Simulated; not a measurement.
NbRh, 2 atoms in the cell. Symmetry: P4/mmm, No. 123, tetragonal system. Conventional cell: a = 2.842 Å, b = 2.842 Å, c = 3.809 Å, α = 90.00°, β = 90.00°, γ = 90.00°. Around Rh (site symmetry 4/mmm) lie 8 Nb at 2.77 Å and 4 Rh at 2.84 Å. Around Nb (site symmetry 4/mmm) lie 8 Rh at 2.77 Å and 4 Nb at 2.84 Å. 

- Program: an electronic-structure code
- Task: band structure
- Functional: PBEsol
- Potentials or basis: built-in PAW
- Cutoff: 420 eV (not typed: the program's choice for these potentials)
- k mesh: 7 × 7 × 5
- Occupations: fermi-dirac, width 0.05 eV
- Spin: spin-orbit coupling, no magnetisation
- Path: [["G", "X", "M", "G", "Z", "R", "A", "Z"], ["X", "R"], ["M", "A"]]
- Points for each segment of the path: 14

Potentials or basis: built-in PAW.

Command:

```sh
$ dft run input.yaml --threads 2 --pin off --max-ram 5632MiB --backend cpu --events-out ev --progress --plain --runs-dir out
```

Hardware: 2 threads of Arm Neoverse V1 (shared host).

Task: Estimate the wall time of this run.

Result: Wall time 18 s on 2 threads of Arm Neoverse V1, with other jobs on the host, peak memory 0.44 GiB. Counts: scf iterations 9, plane waves 617, k points 30, bands 36.
